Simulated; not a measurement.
**LaGe12Pt4: further runs on the relaxed cell**

An exercise on one series of results from a longer session: the logs are not shown, and one member is left open.

Method: DFT PBE, scalar-relativistic, plane waves, PAW.

## The structure to begin with

The structure is cubic, space group Im-3 (No. 204). Conventional cell: a = 8.737 Å, b = 8.737 Å, c = 8.737 Å, α = 90.00°, β = 90.00°, γ = 90.00°. Around La (site symmetry m-3) lie 12 Ge at 3.37 Å and 8 Pt at 3.78 Å. Around Ge (site symmetry m) lie 2 Pt at 2.52 Å and 2 Ge at 2.54 to 2.63 Å. Pt (site symmetry -3) has 6 Ge at 2.52 Å as nearest neighbours.

As a file:

```
La Ge Pt
1.0
    -4.36849    4.36849    4.36849
     4.36849   -4.36849    4.36849
     4.36849    4.36849   -4.36849
La Ge Pt
1 12 4
Direct
  0.00000 0.00000 0.00000
  0.35460 0.20382 0.84922
  0.64540 0.79618 0.15078
  0.64540 0.49463 0.84922
  0.35460 0.50537 0.15078
  0.20382 0.84922 0.35460
  0.79618 0.15078 0.64540
  0.49463 0.84922 0.64540
  0.50537 0.15078 0.35460
  0.84922 0.35460 0.20382
  0.15078 0.64540 0.79618
  0.84922 0.64540 0.49463
  0.15078 0.35460 0.50537
  0.00000 0.00000 0.50000
  0.50000 0.00000 0.00000
  0.00000 0.50000 0.00000
  0.50000 0.50000 0.50000
```

It goes back to an entry of the Materials Project.

It is the result of an earlier relaxation at this level (volume 19.62 Å³/atom; gap on the mesh: none (metal)).

The first run:

input.yaml reads:

```yaml
crystal:
  lattice:
    - [-4.3243597364, 4.3243597364, 4.3243597364]
    - [4.3243597364, -4.3243597364, 4.3243597364]
    - [4.3243597364, 4.3243597364, -4.3243597364]
  atoms:
    - { symbol: La, position: [0.0, 0.0, 0.0] }
    - { symbol: Ge, position: [0.3545982415, 0.2038231806, 0.8492249391] }
    - { symbol: Ge, position: [0.6454017585, 0.7961768194, 0.1507750609] }
    - { symbol: Ge, position: [0.6454017585, 0.4946266976, 0.8492249391] }
    - { symbol: Ge, position: [0.3545982415, 0.5053733024, 0.1507750609] }
    - { symbol: Ge, position: [0.2038231806, 0.8492249391, 0.3545982415] }
    - { symbol: Ge, position: [0.7961768194, 0.1507750609, 0.6454017585] }
    - { symbol: Ge, position: [0.4946266976, 0.8492249391, 0.6454017585] }
    - { symbol: Ge, position: [0.5053733024, 0.1507750609, 0.3545982415] }
    - { symbol: Ge, position: [0.8492249391, 0.3545982415, 0.2038231806] }
    - { symbol: Ge, position: [0.1507750609, 0.6454017585, 0.7961768194] }
    - { symbol: Ge, position: [0.8492249391, 0.6454017585, 0.4946266976] }
    - { symbol: Ge, position: [0.1507750609, 0.3545982415, 0.5053733024] }
    - { symbol: Pt, position: [0.0, 0.0, 0.5] }
    - { symbol: Pt, position: [0.5, 0.0, 0.0] }
    - { symbol: Pt, position: [0.0, 0.5, 0.0] }
    - { symbol: Pt, position: [0.5, 0.5, 0.5] }
basis:
  ecutwfc: 420
kpoints:
  mp_grid: { grid: [6, 6, 6] }
hamiltonian:
  xc: pbe
scf:
  occupations: { method: gaussian, width: 0.1 }
output:
  forces: true
  stress: true
  eigenvalues: true
relax:
  adjacent_minimum: "off"
  f_tol: 0.01
  max_steps: 30
```

Launch:

```bash
dft run input.yaml --threads 4 --pin off --max-ram 10240MiB --backend cpu --events-out ev --progress --plain --runs-dir out
```

Among the steps run: Volume × 0.97; Point at V/V0 = 1.03; The cell scaled to 0.94 of its volume; Point at V/V0 = 1.06; Volume × 0.91; Point at V/V0 = 1.10; Volume × 0.88.

One table of the session follows, with a row left open; its other results are not shown here.

| volume (Å³/atom) | energy above the lowest point (meV/atom) | pressure (GPa) |
| --- | --- | --- |
| 17.262 | 118.3 | 18.28 |
| 17.850 | ? | ? |
| 18.439 | 26.0 | 7.54 |
| 19.027 | 6.1 | 3.44 |
| 19.616 | 0.0 | 0.01 |
| 20.204 | 5.4 | -2.86 |
| 20.793 | 20.5 | -5.25 |
| 21.577 | 52.8 | -7.83 |

Estimate the missing values for volume (Å³/atom) = 17.850.

Worked estimate for «energy above the lowest point (meV/atom)». A straight line through the neighbours (17.262, 118.3) and (18.439, 26.0) gives 118.3 + (26.0 − 118.3) × (17.850 − 17.262) / (18.439 − 17.262) = 72.2; a parabola fitted to 3 rows on both sides gives 63.4.

**Answer.** energy above the lowest point (meV/atom): 62.3; pressure (GPa): 12.43. In «energy above the lowest point (meV/atom)» the line misses by +9.9 and the parabola by +1.1.

Caveats from the session: The runs treat La, Pt without spin-orbit coupling. Warnings in the runs' records: stress scf threshold loose.

Wall times with 17 atoms in the input, where recorded: PBE relaxation (7 runs), 21 to 34 s each on 4 threads of Intel Xeon 6975P-C (Granite Rapids); PBE cell relaxation, 65 s on 4 threads of Intel Xeon Platinum 8488C (Sapphire Rapids). Each time covers all that its run computed. The hosts were shared, so the times are rough. The program was a development build.
